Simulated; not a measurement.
# YbSi2 (P6/mmm): single point with PBE

Aim: the single point of YbSi2 with PBE.

Everything below comes from runs of the program. Logs are shortened: lines on timing, memory, paths and dates and some standing lists are left out, and cuts for length are marked.

### 1 The structure

Symmetry: P6/mmm, No. 191, hexagonal system. The conventional cell has a = 3.771 Å, b = 3.771 Å, c = 4.098 Å, α = 90.00°, β = 90.00°, γ = 120.00°. Yb (site symmetry 6/mmm) has 12 Si at 2.99 Å as nearest neighbours. Si (site symmetry -6m2) has 3 Si at 2.18 Å as nearest neighbours.

### 2 Single point, PBE, collinear spin, ferromagnetic start

Input file input.yaml:

```yaml
crystal:
  lattice:
    - [3.771, 0.0, 0.0]
    - [-1.8855, 3.2657817977, 0.0]
    - [0.0, 0.0, 4.098]
  atoms:
    - { symbol: Yb, position: [0.0, 0.0, 0.0], spin: 2.5 }
    - { symbol: Si, position: [0.6666666667, 0.3333333333, 0.5] }
    - { symbol: Si, position: [0.3333333333, 0.6666666667, 0.5] }
hamiltonian:
  xc: pbe
  pseudopotentials: { kind: paw }
magnetization:
  spin_polarized: true
kpoints:
  mp_grid: { grid: [8, 8, 7] }
scf:
  occupations: { method: fermi_dirac, width: 0.05 }
output:
  forces: true
  stress: true
  eigenvalues: true
  write_density: true
  write_potential: true
  elf: true
  volumetric_format: npy
```

Potentials or basis: built-in PAW.

Launch:

```console
$ dft run input.yaml --threads 2 --pin off --max-ram 5120MiB --backend cpu --events-out ev --progress --plain --runs-dir out
```

Log:

```text
Warning: where an SCF of this run starts from atoms to list the orders of its open shells, Yb (site 0, from 0) starts with 0.44 μB on its 4f shell and 0.44 μB on its 5d shell, in the place of the 2.50 μB that the deck gives it: its open shells can hold no more by Hund's first rule. To start from spheres of the given moment, type scf.initial_density.shell_occupations: []
Warning: RAYON_NUM_THREADS=2 ignored (pool sized by the plan → 2); use --threads N
Engine: dft, aarch64-unknown-linux-gnu
Pseudopotentials: kind: paw
Pseudopotential: Yb, paw, valence charge 24, recommended cutoff 420 eV (normal), Yb.paw
Pseudopotential: Si, paw, valence charge 4, recommended cutoff 420 eV (normal), Si.paw
Functional definition: PBE
  parameter kappa = 0.804
  parameter beta = 0.06672455060314922
  exchange = pbe_x(kappa = kappa, mu = beta*pi^2/3)
  correlation = pbe_c(beta = beta)
Crystal: 3 atoms, lattice volume = 50.468 Å³
Basis set: ecut = 420 eV, 985 PW (Γ), exchange–correlation on 54×54×60 points (8 copies of the dense FFT grid, shifted against one another)
Bands: 22, of which v1, the nominal top of the filled ones, is band 16 counted from 1 (15 counted from 0)
Symmetry: 24 space group operations
Space group: P6/mmm (ITA 191), of the structure as read, at distance tolerance 3.7e-5 Å
Magnetic group: BNS 191.233 (UNI 1463), of the structure as read, at distance tolerance 3.7e-5 Å
k-points: 40 of 448
Non-local potential: Yb, projectors of the file, l = 0: 3, l = 1: 2, l = 2: 2, l = 3: 3
Non-local potential: Si, projectors of the file, l = 0: 2, l = 1: 2, l = 2: 2
PAW form: soft (Blöchl's): semilocal exchange-correlation on the pseudo side does not see the compensation charge
PAW one-centre angular grid: Yb, 590 points (default); XC on 64 Gauss nodes
PAW one-centre angular grid: Si, 110 points (default); XC on 64 Gauss nodes
Initial density: superposition of atomic densities (chi_scale 0.1, normalization cell)
Starting moments: Σ|m| = 2.5 μB on 1 of 3 sites
Initial wavefunctions: pseudopotential atomic-orbital guess
Functional: x = pbe(κ = 0.804, μ = 0.2195149727645171), c = pbe(β = 0.06672455060314922)
SCF iter   1: F=—  HF=-15067.914203 eV  |F-HF|=—  |Δ(HF+E_count)|=         —  Δρ=5.12e-2 (↑5.12e-2 ↓1.99e-2)  dr2=1.41e0  dr2_m=4.10e-1  M=0.083 μB ∫|m|=0.091 μB  β_m=0.30  ethr=3.10e-3  ⟨swp⟩=6.8  Hψ=9618  notcnv=0
Mixer restart at iter 1: flushing history
preconditioner: auto → Kerker (q_TF=auto, 2.529 Å⁻¹)  [metal: Δε(μ)=0.016 eV  Ē_g=10.489 eV  σ=0.050 eV  W_gap=0.08  n_scr=20 (ndim 8)  ℏωp=28.6 eV  f_vac=0.000  D(μ)=1.37/eV (n_scr^D=8)]
spin=Collinear: Kerker preconditioning applied to the charge; magnetization (m = ρ↑ − ρ↓) channel mixes plain (no charge-response kernel on spin).
SCF iter   2: F=—  HF=-15067.763906 eV  |F-HF|=—  |Δ(HF+E_count)|=   1.50e-1  Δρ=2.99e-2 (↑2.99e-2 ↓2.07e-2)  dr2=4.97e-1  dr2_m=2.18e-1  M=0.059 μB ∫|m|=0.067 μB  β_m=0.47  ethr=3.10e-3  ⟨swp⟩=3.0  Hψ=3660  notcnv=0  defer=66
SCF iter   3: F=—  HF=-15067.704796 eV  |F-HF|=—  |Δ(HF+E_count)|=   5.91e-2  Δρ=2.17e-2 (↑2.17e-2 ↓7.37e-3)  dr2=4.11e-1  dr2_m=4.01e-2  M=0.026 μB ∫|m|=0.033 μB  β_m=0.45  ethr=1.55e-3  ⟨swp⟩=3.0  Hψ=3730  notcnv=0  defer=72
SCF iter   4: F=—  HF=-15067.576032 eV  |F-HF|=—  |Δ(HF+E_count)|=   1.29e-1  Δρ=2.62e-3 (↑2.62e-3 ↓2.04e-3)  dr2=9.28e-3  dr2_m=6.08e-4  M=0.001 μB ∫|m|=0.007 μB  β_m=0.72  ethr=1.29e-3  ⟨swp⟩=3.6  Hψ=3710  notcnv=0  defer=72
SCF iter   5: F=—  HF=-15067.586439 eV  |F-HF|=—  |Δ(HF+E_count)|=   1.04e-2  Δρ=2.88e-3 (↑1.66e-3 ↓2.88e-3)  dr2=7.57e-3  dr2_m=2.07e-4  M=0.002 μB ∫|m|=0.002 μB  β_m=0.86  ethr=2.90e-5  ⟨swp⟩=2.1  Hψ=3919  notcnv=0  defer=70
SCF iter   6: F=—  HF=-15067.592717 eV  |F-HF|=—  |Δ(HF+E_count)|=   6.28e-3  Δρ=1.58e-3 (↑1.40e-3 ↓1.58e-3)  dr2=4.70e-3  dr2_m=4.10e-6  M=0.000 μB ∫|m|=0.001 μB  β_m=0.93  ethr=2.37e-5  ⟨swp⟩=2.1  Hψ=2580  notcnv=0  defer=70
SCF iter   7: F=—  HF=-15067.593979 eV  |F-HF|=—  |Δ(HF+E_count)|=   1.26e-3  Δρ=3.45e-4 (↑3.43e-4 ↓3.45e-4)  dr2=2.74e-4  dr2_m=5.53e-8  M=0.000 μB ∫|m|=0.000 μB  β_m=0.97  ethr=1.47e-5  ⟨swp⟩=2.0  Hψ=3239  notcnv=0  defer=70
SCF iter   8: F=—  HF=-15067.594145 eV  |F-HF|=—  |Δ(HF+E_count)|=   1.66e-4  Δρ=1.55e-4 (↑1.55e-4 ↓1.49e-4)  dr2=4.43e-5  dr2_m=5.00e-9  M=0.000 μB ∫|m|=0.000 μB  β_m=0.98  ethr=8.56e-7  ⟨swp⟩=2.0  Hψ=3700  notcnv=0  defer=70
SCF iter   9: F=—  HF=-15067.594195 eV  |F-HF|=—  |Δ(HF+E_count)|=   4.97e-5  Δρ=3.99e-5 (↑3.93e-5 ↓3.99e-5)  dr2=2.77e-6  dr2_m=2.03e-10  M=0.000 μB ∫|m|=0.000 μB  β_m=0.99  ethr=1.39e-7  ⟨swp⟩=2.2  Hψ=3170  notcnv=0  defer=70
SCF iter  10: F=—  HF=-15067.594197 eV  |F-HF|=—  |Δ(HF+E_count)|=   2.64e-6  Δρ=1.87e-5 (↑1.87e-5 ↓1.85e-5)  dr2=6.55e-7  dr2_m=1.65e-11  M=0.000 μB ∫|m|=0.000 μB  β_m=1.00  ethr=8.66e-9  ⟨swp⟩=2.0  Hψ=3080  notcnv=0  defer=70
SCF iter  11: F=—  HF=-15067.594198 eV  |F-HF|=—  |Δ(HF+E_count)|=   7.30e-7  Δρ=4.37e-6 (↑4.37e-6 ↓4.29e-6)  dr2=3.36e-8  dr2_m=2.42e-12  M=-0.000 μB ∫|m|=0.000 μB  β_m=1.00  ethr=2.05e-9  ⟨swp⟩=2.0  Hψ=3058  notcnv=0  defer=70
SCF iter  12: F=-15067.594198 eV  HF=-15067.594198 eV  |F-HF|=2.88e-8  |Δ(HF+E_count)|=   1.84e-8  Δρ=3.14e-6 (↑3.10e-6 ↓3.14e-6)  dr2=1.94e-8  dr2_m=4.58e-13  M=-0.000 μB ∫|m|=0.000 μB  ethr=1.05e-10  ⟨swp⟩=12.5  Hψ=14201  notcnv=0
SCF 1 converged in 12 iterations: F = -15067.594198 eV  dr2 = 1.94e-8
WARN: the starting moments were not kept: the SCF closed with an absolute magnetisation of 9.9e-7 μB, where they sum to 2.5 μB in size (1 site). That is at most 0.1 of that sum. Measured as dr2_m measures the in/out step, that magnetisation stands 1.7e-13 eV from none, at or under the dr2_threshold of 1.0e-7 eV: it is no larger than a step whose dr2_m would equal this threshold. The system may hold no moment; this SCF shows only that its start led to no more than that. To try another start: raise the starting moments (crystal.atoms[].spin, magnetization.per_species, magnetization.initial_magnetization, or on a non-collinear deck that types none of these the spinor_matrix: blocks that start its atoms; where the total moment is fixed, keep their sum and leave initial_magnetization as it is; typed ones take the place of any that the run laid by itself, positive ones on a crystal's lanthanoids without a Hubbard term where scf.initial_density.shell_occupations: [] is typed) or, if the notice of its spin-set hold's release reads "site moments contracting" or "site moments show no strong build", lengthen the hold (scf.mixing.spin_hold: { on: { confirm: 4 } }). Each may lead to a state that holds a moment. A second SCF, from the converged charge density, with the starting moments and any scf.initial_density.shell_occupations laid on it anew, would have followed, and was not run: the deck does not ask for one (magnetization.retry_lost_moments is false, the default). To let it run, set magnetization.retry_lost_moments: true and run the deck again, where that key's refused combinations let it; where memory then withholds it, that run's warning says so.
SCF converged after 12 iterations
Magnetization: -0.0000 μB (16.0000 up, 16.0000 down)
Absolute magnetization: 0.0000 μB (∫|ρ↑−ρ↓|, with the PAW one-centre terms)
Spin contamination: 0.0000 ħ² per cell (⟨S²⟩ above its minimum at these occupations)
Per-site moments (μB) at R_I (Å): [(7.322832113709214e-8, 1.2332679385000378), (5.408815113173035e-8, 0.8980899943635289), (5.4088151064692644e-8, 0.8980899943635289)]
Free energy (F): -15067.594198 eV
Harris-Foulkes:  -15067.594198 eV  (|F-HF|=2.88e-8)
Internal energy: -15067.584854 eV  (E = F + TS)
E sigma→0 (E₀):  -15067.589526 eV
Entropy (-TS):   -0.009344 eV (-3.115 meV/atom)
Fermi energy:    14.047581 eV
--- Per-component energies (eV) ---
  E_band       = 136.230304
  E_kinetic    = 454.620746
  E_local      = -6314.779861  (includes V_loc(G=0)·N_el)
  E_nonlocal   = 587.081863
  E_hartree    = 2796.454450
  E_xc         = -282.554435
  E_vxc        = -308.689106  (∫ρ·V_xc dr)
  E_paw        = -8371.407946  (= ΣΔE_a)
  E_vpaw       = 125.102498  (= ΣTr[D̂ρ^β])
  E_aug_tail   = 0.000015  (compensation charges beyond the density's cutoff)
  E_ewald      = -3936.999685
  E_smearing   = -0.009344  (= −TS)
  E_closure    = 0.000000  (closes the sum)
  Σ components = -15067.594198   (vs F -15067.594198, Δ=0.00e0)
--- Forces (eV/Å), atoms counted from 1 ---
  atom   1  Yb    -0.00000000     0.00000000     0.00000000
  atom   2  Si     0.00000000     0.00000000     0.00000000
  atom   3  Si    -0.00000000    -0.00000000     0.00000000
  max |Σ_I F_I| component: 5.55e-17 eV/Å
--- Stress (GPa, compression-positive) ---
       22.335970       0.000000      -0.000000
       -0.000000      22.335970      -0.000000
       -0.000000      -0.000000       0.354540
  P = ⅓ Tr σ = 15.0088 GPa (150.088 kbar)
--- Band table (eV; the first three rows and the last of 80) ---
  k-point 0 ↑: bands = ["-37.4105", "-9.8588", "-9.5936", "-9.5936", "0.7791", "10.8141", "10.8358", "10.8358", "12.4187", "13.0929", "13.1340", "13.1340", "13.2569", "13.2569", "13.4609", "13.4835", "15.0727", "15.6607", "15.6607", "18.1170", "18.1170", "18.7868"]
  k-point 1 ↑: bands = ["-37.4102", "-9.8869", "-9.5917", "-9.5917", "0.9456", "9.7199", "10.9109", "10.9109", "13.0883", "13.1277", "13.1463", "13.1463", "13.2843", "13.2843", "13.4836", "13.9266", "15.0638", "15.0638", "15.1528", "18.0205", "18.0205", "19.0873"]
  k-point 2 ↑: bands = ["-37.4094", "-9.9490", "-9.5876", "-9.5876", "1.3610", "8.3016", "11.0937", "11.0937", "13.1917", "13.1917", "13.2036", "13.2136", "13.3724", "13.3724", "13.4837", "14.2453", "14.2453", "15.3840", "15.4849", "16.7552", "16.7552", "19.0865"]
  k-point 39 ↓: bands = ["-37.3988", "-9.9030", "-9.7945", "-9.7249", "4.0585", "5.0148", "8.3104", "11.0512", "11.2654", "13.2614", "13.2848", "13.3003", "13.3068", "13.3187", "13.3421", "13.4563", "15.5783", "16.9697", "18.7586", "19.3909", "19.6900", "19.8338"]
```

It took 4.4 s on 2 threads of Arm Neoverse V2, shared host; peak memory 0.39 GiB.

Results:

- Free energy: -15067.5942 eV
- Pressure: 15.0 GPa
- Band gap on the k mesh: none (metal or under the smearing width)
- Net moment: 0.00 μB per cell
- Absolute moment: 0.00 μB per cell

Levels at points of the mesh, in eV from the Fermi level:
Spin up:
```csv
k point,band 13,band 14,band 15,band 16,band 17,band 18,band 19,band 20
"(0.00, 0.00, 0.00)",-0.79,-0.79,-0.59,-0.56,1.03,1.61,1.61,4.07
"(0.00, -0.50, 0.00)",-0.72,-0.70,-0.60,-0.56,0.93,2.28,2.66,3.35
```
Spin down:
```
            k point  band 13  band 14  band 15  band 16  band 17  band 18  band 19  band 20
 (0.00, 0.00, 0.00)    -0.79    -0.79    -0.59    -0.56     1.03     1.61     1.61     4.07
(0.00, -0.50, 0.00)    -0.72    -0.70    -0.60    -0.56     0.93     2.28     2.66     3.35
```

Caveat: spin-orbit coupling is left out, which moves the levels of the heavy elements; without U or exact exchange the f levels are misplaced, which can close gaps and shift moments and volumes; the starting moments weren't kept. The state reached can hang on the start; a lower one may exist.
